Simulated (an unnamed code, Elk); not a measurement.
**Deep levels in SnTe**

```
CELL_PARAMETERS angstrom
0.00000 3.15650 3.15650
3.15650 0.00000 3.15650
3.15650 3.15650 0.00000
ATOMIC_POSITIONS crystal
Sn 0.00000 0.00000 0.00000
Te 0.50000 0.50000 0.50000
```

Atom numbers follow the list: Sn1, Te2.

The cell is COD entry 9008726, as deposited and not checked against the literature; nothing was relaxed.

These are results of DFT, PBE, all-electron APW+lo, Dirac cores, scalar-relativistic bands (Elk 11.2.3 with local patches), not measurements.

The runs use a Γ-centred 8×8×8 k mesh, Fermi–Dirac smearing of 0.0544 eV, R·Kmax = 8 on the mean sphere radius, lmax = 10, no spin polarisation; the unnamed code's LAPW agrees with Elk's plain run of this crystal within 0.15 eV in the gap (where the two part, Elk's levels and gaps are left out).

Levels are Kohn–Sham eigenvalues in eV below the valence-band top. Cores are solved by the Dirac equation on point nuclei, without Breit or QED terms; the bands are scalar-relativistic. These are initial-state values: measured binding energies are usually larger (except deep s levels of the heaviest atoms), while splittings and shifts carry over better.

Sn1 (sphere radius 2.60 bohr, 47.98 e inside): 1s 28992.0, 2s 4372.4, 2p1/2 4083.8, 2p3/2 3853.2, 3s 840.70, 3p1/2 723.51, 3p3/2 681.39, 3d3/2 474.35, 3d5/2 465.66, 4s 129.92
Te2 (sphere radius 2.60 bohr, 49.96 e inside): 1s 31602.5, 2s 4840.9, 2p1/2 4535.1, 2p3/2 4260.6, 3s 959.73, 3p1/2 834.05, 3p3/2 782.89, 3d3/2 561.28, 3d5/2 550.58, 4s 159.67, 4p1/2 116.48, 4p3/2 106.77

(1) What are the spin–orbit splittings of the core shells of Te2?

Shifts from these values (positive: deeper below the valence-band top) under changes of the run:

```json
{"change": "volume scaled by 0.97", "Sn1 1s (eV)": "-0.02", "Sn1 4s (eV)": "-0.01", "Te2 1s (eV)": "+0.06", "Te2 4p3/2 (eV)": "+0.07"}
{"change": "volume scaled by 0.96", "Sn1 1s (eV)": "-0.03", "Sn1 4s (eV)": "-0.02", "Te2 1s (eV)": "+0.08", "Te2 4p3/2 (eV)": "+0.09"}
{"change": "volume scaled by 0.99", "Sn1 1s (eV)": "-0.01", "Sn1 4s (eV)": "0.00", "Te2 1s (eV)": "+0.02", "Te2 4p3/2 (eV)": "+0.02"}
{"change": "volume scaled by 1.06", "Sn1 1s (eV)": "-0.03", "Sn1 4s (eV)": "-0.05", "Te2 1s (eV)": "-0.19", "Te2 4p3/2 (eV)": "-0.20"}
{"change": "volume scaled by 0.94", "Sn1 1s (eV)": "-0.05", "Sn1 4s (eV)": "-0.02", "Te2 1s (eV)": "+0.11", "Te2 4p3/2 (eV)": "+0.13"}
{"change": "volume scaled by 0.98", "Sn1 1s (eV)": "-0.02", "Sn1 4s (eV)": "-0.01", "Te2 1s (eV)": "+0.04", "Te2 4p3/2 (eV)": "+0.04"}
{"change": "volume scaled by 1.01", "Sn1 1s (eV)": "+0.01", "Sn1 4s (eV)": "0.00", "Te2 1s (eV)": "-0.02", "Te2 4p3/2 (eV)": "-0.02"}
```

## Answers

(1) 2p 274.5 eV, 3p 51.2 eV, 3d 10.7 eV, 4p 9.7 eV.

Wall times with 2 atoms in the input: unnamed code, 46 s, on one thread. Some hosts were shared with other jobs. The unnamed code was a development build.
